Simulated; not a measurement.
# AgO: the crystal squeezed far

The task here is to estimate one member of a computed series from the others.

Computed with an electronic-structure code (DFT, r2SCAN, PAW with the program's default frozen-core files, scalar-relativistic, unless a step's input says otherwise).

**Starting point**

It takes space group F-43m (No. 216, cubic). The conventional cell has a = 4.816 Å, b = 4.816 Å, c = 4.816 Å, α = 90.00°, β = 90.00°, γ = 90.00°. Ag (site symmetry -43m) has 4 O at 2.09 Å as nearest neighbours. O (site symmetry -43m) is surrounded by 4 Ag at 2.09 Å.

Structure file:

```
Ag O
1.0
     0.00000    2.40800    2.40800
     2.40800    0.00000    2.40800
     2.40800    2.40800    0.00000
Ag O
1 1
Cartesian
  0.0000 0.0000 0.0000
  1.2040 1.2040 1.2040
```

Whether this phase is the stable one at these pressures isn't tested.

Atoms are numbered in the order of the input: Ag1, O2.

Set-up of the first run:

Input file input.yaml:

```yaml
crystal:
  lattice:
    - [0.0, 2.408, 2.408]
    - [2.408, 0.0, 2.408]
    - [2.408, 2.408, 0.0]
  atoms:
    - { symbol: Ag, position: [0.0, 0.0, 0.0] }
    - { symbol: O, position: [0.25, 0.25, 0.25] }
kpoints:
  mp_grid: { grid: [10, 10, 10] }
scf:
  occupations: { method: fermi_dirac, width: 0.03 }
hamiltonian:
  xc: r2scan
  pseudopotentials: { kind: paw }
output:
  forces: true
  stress: true
relax:
  f_tol: 0.01
  max_steps: 30
```

Command:

```bash
> dft run input.yaml --threads 1 --pin off --max-ram 2048MiB --backend cpu --events-out ev --progress --plain --runs-dir out
```

Steps of the session up to this table: Atoms relaxed at the given volume, PAW; Volume scaled by 1, PAW; Atoms relaxed at 0.75 of the volume, PAW; Volume scaled by 0.75, PAW; Atoms relaxed at 0.6 of the volume, PAW; Volume scaled by 0.6, PAW; Atoms relaxed at 0.5 of the volume, PAW; Volume scaled by 0.5, PAW.

One table of the session follows, with a row left open; its other results are not shown here.

| method | volume over the first | volume (Å³/atom) | pressure (GPa) |
| --- | --- | --- | --- |
| PAW | 1 | ? | ? |
| PAW | 0.75 | 10.472 | 107.85 |
| PAW | 0.6 | 8.378 | 287.17 |
| PAW | 0.5 | 6.981 | 565.20 |

Q: Estimate the row for PAW, 1 from the others.

As computed: volume (Å³/atom): 13.963; pressure (GPa): 14.15. In the column «volume (Å³/atom)» it is the highest.

Limits of these values: Warnings in the runs' records: stress scf threshold loose, gradients without spin orbit.

Cost: 8 timed runs behind this (inputs of 2 atoms) took 3.9 to 8.8 s of wall time each (median 6.2 s), on one thread of Arm Neoverse V2. The hosts were shared, and the program was a development build.
